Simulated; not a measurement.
Computed with DFT PBE, scalar-relativistic, plane waves, PAW. All cells share a 420 eV cutoff and Γ-centred k meshes spaced about 0.3 Å⁻¹ or finer (0.25 for metals, 2π included). No spin polarisation.

Temperature and zero-point effects are left out.

Two relaxed structures of SiMo3:

A.

Space group Pm-3n (No. 223). a = 4.906 Å, b = 4.906 Å, c = 4.906 Å, α = 90.00°, β = 90.00°, γ = 90.00°
| atom | site | symmetry | x | y | z |
| --- | --- | --- | --- | --- | --- |
| Si | 2a | m-3. | 0.5000 | 0.5000 | 0.5000 |
| Mo | 6c | -4m.2 | 0.0000 | 0.5000 | 0.7500 |

B.

Space group P4/mmm (No. 123). a = 3.253 Å, b = 3.253 Å, c = 5.685 Å, α = 90.00°, β = 90.00°, γ = 90.00°
```json
{"atom": "Si", "site": "1a", "symmetry": "4/mmm", "x": "0.0000", "y": "0.0000", "z": "0.0000"}
{"atom": "Mo", "site": "2h", "symmetry": "4mm", "x": "0.5000", "y": "0.5000", "z": "0.2351"}
{"atom": "Mo", "site": "1b", "symmetry": "4/mmm", "x": "0.0000", "y": "0.0000", "z": "0.5000"}
```

Problem. Which is lower in energy, and by how much?

Solution. A is lower, by 254 meV/atom. A has the A15 type, space group Pm-3n (No. 223), 14.8 Å³/atom and no gap on its mesh; B has space group P4/mmm (No. 123), 15.0 Å³/atom and no gap. Counting Mo atoms around Si (those within 1.25 times the shortest such distance or 1.15 times the sum of covalent radii), A has Si 12 and B has Si 10. Both come from trial cells of a structure search. A has the structure into which a cell as deposited in COD relaxes.

Trial moments fell under 0.15 μB along the way in Pm-3n and P4/mmm; another start might hold them. With atoms moved at random, A came back. B had no clear such test and can be a saddle point.

Wall time of the runs, where recorded: PBE single point (2 runs, 4 to 8 atoms), 14 to 20 s each on one thread; PBE cell relaxation (3 runs, 4 to 8 atoms), 53 to 64 s each on one thread; PBE phonon run, 6.5 min on 3 threads. They ran on Intel Xeon at 2.7 GHz. Launch command of the longest: `dft run input.yaml --threads 3 --pin off --max-ram 7680MiB --backend cpu --events-out ev --progress --plain --runs-dir out`. Each time covers all that its run computed. The hosts were shared, and the program was a development build.
